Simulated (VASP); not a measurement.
VO2: single point with PBE

Crystal: VO2.

```
CELL_PARAMETERS angstrom
2.93298 0.00000 0.00000
1.13605 7.27144 0.00000
1.28528 -0.00142 7.30289
ATOMIC_POSITIONS crystal
V 0.33290 0.81887 0.48142
V 0.82639 0.51852 0.81947
V 0.17361 0.48148 0.18053
V 0.66710 0.18113 0.51858
O 0.21481 0.63417 0.94617
O 0.82400 0.94611 0.36633
O 0.78519 0.36583 0.05383
O 0.17600 0.05389 0.63367
O 0.13002 0.29622 0.38050
O 0.51860 0.62102 0.29371
O 0.48140 0.37898 0.70629
O 0.86998 0.70378 0.61950
```

The cell comes from a database or a generator and needn't be the stable form of this composition.

- Program: VASP 6.6.1
- Task: single point
- Functional: PBE
- Potentials or basis: VASP PAW PBE potentials, release 64 (V_sv, O)
- Cutoff: 520 eV
- k mesh: 9 × 4 × 4
- Occupations: gaussian, width 0.012 eV
- Spin: collinear spin, ferromagnetic start
- Starting moments: [2.0, 2.0, 2.0, 2.0, 0.0, 0.0, 0.0, 0.0, 0.0, 0.0, 0.0, 0.0] μB
- Further INCAR settings: ALGO = Fast; EDIFF = 1e-06; NBANDS = 66

```json
{
  "Pressure": "-6.3 GPa",
  "Largest force": "0.646 eV/Å",
  "Band gap on the k mesh": "none (metal or under the smearing width)",
  "Net moment": "4.00 μB per cell",
  "Site moments": "V +1.07, +1.06; O -0.04, -0.08 μB",
  "Valence electrons inside the program's atomic spheres": "V 11.45; O 5.01"
}
```

Forces in eV/Å, atoms in the order of the input:
```
V   -0.118 -0.103 -0.471
V   -0.223  0.504 -0.186
V    0.223 -0.504  0.186
V    0.118  0.103  0.471
O    0.414 -0.490  0.078
O    0.387  0.085  0.479
O   -0.414  0.490 -0.078
O   -0.387 -0.085 -0.479
O    0.202  0.343 -0.387
O    0.151  0.332  0.294
O   -0.151 -0.332 -0.294
O   -0.202 -0.343  0.387
```

Stress tensor (GPa, compression positive):
```
-7.88  3.16  0.79
 3.16 -5.42  0.08
 0.79  0.08 -5.61
```

Levels at points of the mesh, in eV from the Fermi level:
Spin up:
```
           k point  band 49  band 50  band 51  band 52  band 53  band 54  band 55  band 56
(0.00, 0.00, 0.00)    -0.37    -0.23    -0.19    -0.19    -0.04     0.08     0.09     0.14
(0.00, 0.50, 0.00)    -0.39    -0.32    -0.29    -0.21     0.02     0.04     0.14     0.21
(0.00, 0.00, 0.50)    -0.45    -0.27    -0.22    -0.18    -0.04     0.05     0.16     0.22
(0.00, 0.50, 0.50)    -0.57    -0.16    -0.15    -0.13    -0.12     0.02     0.12     0.19
```
Spin down:
```csv
k point,band 45,band 46,band 47,band 48,band 49,band 50,band 51,band 52
"(0.00, 0.00, 0.00)",-2.37,-2.31,-2.19,-2.16,0.56,0.81,0.82,0.88
"(0.00, 0.50, 0.00)",-2.54,-2.53,-2.12,-2.05,0.59,0.65,0.83,0.93
"(0.00, 0.00, 0.50)",-2.57,-2.55,-2.10,-2.05,0.62,0.63,0.81,0.94
"(0.00, 0.50, 0.50)",-2.59,-2.53,-2.30,-2.02,0.67,0.70,0.75,0.89
```

Run time: 17 min on 1 thread of Intel(R) Xeon(R) 6975P-C (Granite Rapids), with other jobs on the host, peak memory 1 GiB.

Caveat: semilocal functionals often make such compounds metallic where correlation or magnetic order opens a gap, which also shifts bond lengths. With open d or f shells a metallic result of PBE can be an artefact of self-interaction; +U or a hybrid may open a gap.
